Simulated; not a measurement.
Li3Bi (Fm-3m), two-dimensional strain map

The calculation used DFT PBEsol, scalar-relativistic, plane waves, PAW. Cutoff 420 eV, Γ-centred 10×10×10 k-points, Gaussian smearing of 0.03 eV. Spin–orbit coupling is left out, which matters for the heavy elements here. No spin polarisation. Energies are free energies at this smearing, counted from the undisturbed cell; pressure is positive in compression.

Zero of the scan (as given, not relaxed at this level; it stands at -0.5 GPa, and it needn't be the usual structure):

```
Li Bi
1.0
     0.00000    3.34550    3.34550
     3.34550    0.00000    3.34550
     3.34550    3.34550    0.00000
Li Bi
3 1
Direct
  0.75000 0.75000 0.75000
  0.50000 0.50000 0.50000
  0.25000 0.25000 0.25000
  0.00000 0.00000 0.00000
```

The cell is strained by p along both x and y and by q along z, fractional coordinates fixed. Points are written (p, q).

Energy above the undisturbed cell in meV/atom (a dash: not computed):

```
 p \ q  -0.050  -0.025  0.000  0.025  0.050
-0.050    34.2    22.5   14.7   10.4    9.1
-0.025    12.9       –    1.9      –    3.4
 0.000     3.5     0.1    0.0      –    8.0
 0.050    12.3       –   21.7      –   40.9
```

Pressure in GPa:

```
 p \ q  -0.050  -0.025  0.000  0.025  0.050
-0.050     5.3     4.1    3.0    2.1    1.3
-0.025     3.0       –    1.1      –   -0.4
 0.000     1.1     0.3   -0.5      –   -1.7
 0.050    -1.5       –   -2.7      –   -3.6
```

Gap on the k-mesh in eV:

| p \ q | -0.050 | -0.025 | 0.000 | 0.025 | 0.050 |
| --- | --- | --- | --- | --- | --- |
| -0.050 | 0.45 | 0.39 | 0.33 | 0.27 | 0.23 |
| -0.025 | 0.35 | – | 0.36 | – | 0.27 |
| 0.000 | 0.27 | 0.34 | 0.40 | – | 0.30 |
| 0.050 | 0.17 | – | 0.26 | – | 0.35 |

Cost: 14 of the runs behind this (PBEsol single point; inputs of 4 atoms) took 3 to 7.3 s of wall time each (median 5.9 s), on one thread (processor not recorded). The program was a development build.
